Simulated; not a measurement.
SbPd:

```
Sb Pd
1.0
     4.07530    0.00000    0.00000
    -2.03765    3.52931    0.00000
     0.00000    0.00000    5.59100
Sb Pd
2 2
Cartesian
  2.0377 1.1764 4.1932
  0.0000 2.3529 1.3978
  0.0000 0.0000 2.7955
  0.0000 0.0000 0.0000
```

| Item | Value |
| --- | --- |
| Program | unnamed code |
| Task | single point |
| Functional | PBE |
| Potentials or basis | built-in PAW |
| Cutoff | 420 eV (not typed: the program's choice for these potentials) |
| k mesh | 8 × 8 × 5 |
| Occupations | fermi-dirac, width 0.05 eV |
| Spin | no spin polarisation |

On this cell: pressure 6.1 GPa; largest force under 0.003 eV/Å; band gap on the k mesh none (metal or under the smearing width).

The same run follows on a disturbed copy (atoms moved at random, drawn with an rms of 0.05 Å):

```
CELL_PARAMETERS angstrom
4.07530 0.00000 0.00000
-2.03765 3.52931 0.00000
0.00000 0.00000 5.59100
ATOMIC_POSITIONS crystal
Sb 0.66092 0.32682 0.75564
Sb 0.32654 0.65866 0.24512
Pd 0.99872 0.99140 0.50444
Pd 0.00284 0.00367 0.00574
```

**Question.** What does the disturbed cell give?

**Answer.** The energy (extrapolated to zero smearing) moves by +4.0 meV/atom; pressure 6.2 GPa; largest force 0.390 eV/Å; band gap on the k mesh none (metal or under the smearing width).

Forces on the atoms (eV/Å):
```
Sb   0.116  0.087 -0.136
Sb   0.117  0.158  0.337
Pd  -0.119 -0.035 -0.033
Pd  -0.114 -0.210 -0.168
```

Stress tensor (GPa, compression positive):
```
 6.20 -0.01  0.01
-0.01  6.51  0.09
 0.01  0.09  5.90
```

Of two timed runs behind this (PBE single point; inputs of 4 atoms), the shorter needed 5.3 s of wall time and the longer 42 s, on 2 threads of Intel Xeon at 2.7 GHz. Launch command: `dft run input.yaml --threads 2 --pin off --max-ram 5120MiB --backend cpu --events-out ev --progress --plain --runs-dir out`. The hosts were shared, and the program was a development build.
